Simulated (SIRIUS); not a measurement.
Runs of SIRIUS 7.12.0 on ZrS2. Symmetry: P-3m1, No. 164, trigonal system. The conventional cell has a = 3.691 Å, b = 3.691 Å, c = 6.041 Å, α = 90.00°, β = 90.00°, γ = 120.00°. Zr (site symmetry -3m) has 6 S at 2.57 Å as nearest neighbours. S (site symmetry 3m) is surrounded by 3 Zr at 2.57 Å. The cell is a database's computed one.

```tsv
task	level	potentials or basis	spin	cell	cutoff (eV)	smearing	muffin tin radii	basis cutoff (gk_cutoff)	valence relativity	core states	local orbitals (radial functions)	gap on the mesh (eV)	largest force (eV/Å)
band structure	PBE	all-electron FP-LAPW (no relativity for the valence, core without relativity), apw+lo standard	off	as given	168	fermi-dirac 0.05 eV	S 2.26, Zr 2.51 bohr	3.51 1/bohr	none	S 1s, Zr 1s2s2p3s3p3d	S 12, Zr 13	(a)	0.08
band structure	PBE	all-electron FP-LAPW (ZORA valence), apw+lo standard	off	as given	168	fermi-dirac 0.05 eV	S 2.26, Zr 2.51 bohr	3.51 1/bohr	zora	S 1s, Zr 1s2s2p3s3p3d	S 12, Zr 13	1.05	0.04
single point	SOGGA	all-electron FP-LAPW, apw+lo standard	collinear, ferromagnetic start	as given	168	methfessel-paxton 0.05 eV	S 2.26, Zr 2.51 bohr	3.51 1/bohr	iora	S 1s, Zr 1s2s2p3s3p3d	S 12, Zr 13	0.98	0.15
band structure	PBE	all-electron FP-LAPW (Koelling-Harmon valence), apw+lo standard	off	as given	168	fermi-dirac 0.05 eV	S 2.26, Zr 2.51 bohr	3.51 1/bohr	koelling_harmon	S 1s, Zr 1s2s2p3s3p3d	S 12, Zr 13	1.05	0.04
single point	PBE	all-electron FP-LAPW, apw+lo standard	off	cell strained at random	174	gaussian 0.05 eV	S 2.22, Zr 2.46 bohr	3.58 1/bohr	iora	S 1s, Zr 1s2s2p3s3p	S 12, Zr 14	0.86	0.41
```

Alike in all rows: k mesh 8 × 8 × 5.

**Question.** Fill in the values left out.

**Answer.** (a) 0.97.

Caveats: an odd mesh through Γ misses points on the zone boundary, where band edges often lie (some runs); relativity is left out for the valence states, which matters for the heavier elements (some runs); relativity is left out for the core states (some runs).

A k mesh can miss the band edges, and the runs leave out spin-orbit coupling on Zr.

A gap of «none» marks a metal or a gap under the smearing width.

The runs don't all hold the same shells in valence.

Wall times with 3 atoms in the input: SOGGA single point, 2.7 min on one thread of Arm Neoverse V1; PBE band structure (3 runs), 2.7 to 2.9 min each on one thread of Arm Neoverse V1; PBE single point, 7.4 min on one thread of Arm Neoverse V2. Each time covers all that its run computed. The hosts were shared with other jobs, which can slow a run.
